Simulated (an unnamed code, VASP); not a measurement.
**VO2 in VASP and in the unnamed code**

```
V O
1.0
     2.94320    0.00000    0.00000
     1.34500    2.61790    0.00000
    -1.32543   -0.80916    4.80323
V O
1 2
Direct
  0.00000 0.00000 0.00000
  0.26167 0.26167 0.79892
  0.73833 0.73833 0.20108
```

The cell comes from a database or a generator and needn't be the stable form of this composition.

Alike in both runs: task single point; functional PBEsol; k mesh 10 × 10 × 6; occupations gaussian, width 0.02 eV; collinear spin, ferromagnetic start.

|  | VASP | unnamed code |
| --- | --- | --- |
| version | VASP 6.6.1 | unnamed code |
| potentials or method | VASP PAW PBE potentials, release 64 (V_sv, O) | unnamed-code PAW |
| plane-wave cutoff (eV) | 520 | 420 |
| valence electrons in the cell | 25 | 25 |

The unnamed code gave:

- gap on the k mesh at the Fermi level (eV): none
- pressure (GPa): -13.1
- largest component of the traceless stress (GPa): 6.78
- rms of the force components (eV/Å): 0.369
- net moment per atom (μB): 0.33
- size of the moment on the site where the two differ most (μB): 0.81

Problem. Which values does VASP return?

Solution. gap on the k mesh at the Fermi level (eV): none; pressure (GPa): -12.5; largest component of the traceless stress (GPa): 6.35; rms of the force components (eV/Å): 0.350; net moment per atom (μB): 0.33; size of the moment on the site where the two differ most (μB): 1.03.

Site moments also hang on the region over which each program counts them. A gap of «none» marks a metal or a gap that the smearing closes.

Caveats: semilocal functionals often make such compounds metallic where correlation or magnetic order opens a gap, which also shifts bond lengths; the PAW data sets were made with another functional, which shifts forces and pressure a little (VASP); the pressure holds a Pulay correction of +0.7 GPa for the finite cutoff (unnamed code); the PAW data sets come from PBE, with cores solved anew for the run's functional, which leaves a small shift of forces and pressure (unnamed code). With open d or f shells a metallic result of PBEsol can be an artefact of self-interaction; +U or a hybrid may open a gap.

How long it took:

- unnamed code: 22 s of wall time on 2 threads of an Intel Xeon at 2.5 GHz (Skylake/Cascade Lake), started by `dft run input.yaml --threads 2 --pin off --max-ram 5632MiB --backend cpu --events-out ev --progress --plain --runs-dir out`.

Each time is that of a single run on a shared host, so it is rough. A time includes anything else that the run computed. The unnamed code was a development build. These times show the scale of the cost.
